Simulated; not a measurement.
**ZrBrN under changes of volume**

One of the cells (19.563 Å³/atom); the others are scaled copies at fixed shape and fractional positions:

```xyz
6
Lattice="1.8271 1.0549 10.1508 -1.8271 1.0549 10.1508 0.0000 -2.1097 10.1508" Properties=species:S:1:pos:R:3 pbc="T T T"
Zr    0.0000    0.0000    3.7770
Zr    0.0000    0.0000   26.6754
Br    0.0000    0.0000   11.9486
Br    0.0000    0.0000   18.5038
N     0.0000    0.0000    5.9399
N     0.0000    0.0000   24.5126
```

The cell comes from a database or a generator and needn't be the stable form of this composition.

| Item | Value |
| --- | --- |
| Program | unnamed code |
| Functional | PBE |
| Potentials or basis | built-in PAW |
| Cutoff | 420 eV (not typed: the program's choice for these potentials) |
| k mesh | 8 × 8 × 8 |
| Occupations | fermi-dirac, width 0.05 eV |
| Spin | no spin polarisation |

```tsv
volume (Å³/atom)	energy over the lowest point (meV/atom)	pressure (GPa)	gap on the mesh (eV)	largest force (eV/Å)
18.390	36.60	9.4	1.68	0.608
18.781	17.51	6.3	1.67	0.395
19.172	5.54	3.5	1.66	0.223
19.563	0.00	1.0	1.65	0.063
19.955	?	?	?	?
20.346	5.77	-3.3	1.63	0.416
20.737	16.01	-5.1	1.62	0.579
```

What does the run at 19.955 Å³/atom give?

Energy over the lowest point 0.27 meV/atom; pressure -1.2 GPa; gap on the mesh 1.64 eV; largest force 0.240 eV/Å.

Worked out: A Birch-Murnaghan fit of order 3 (a polynomial in V^(-2/3)) to the other rows has its minimum at 19.74 Å³/atom with B0 = V·E''(V) = 114 GPa and B' = 4.1 at fixed shape and positions, which overstates the stiffness. It gives 0.26 meV/atom at 19.955 Å³/atom, against the run's 0.27, and -dE/dV = -1.2 GPa, against -1.2. A straight line through the other rows of the gap, of slope -0.5 eV per unit of ln V, gives 1.64 eV, against the run's 1.64.

Energies are extrapolated to zero smearing.

A mesh can miss the band edges. Spin-orbit coupling on Br, Zr is left out.

Time and hardware: 7 timed runs behind this (PBE single point; inputs of 6 atoms) needed 5.2 to 7.8 s of wall time each (median 5.5 s), on 2 threads of Arm Neoverse V2. Launch command: `dft run input.yaml --threads 2 --pin off --max-ram 5120MiB --backend cpu --events-out ev --progress --plain --runs-dir out`. The hosts were shared, so the times are rough. The program was a development build.
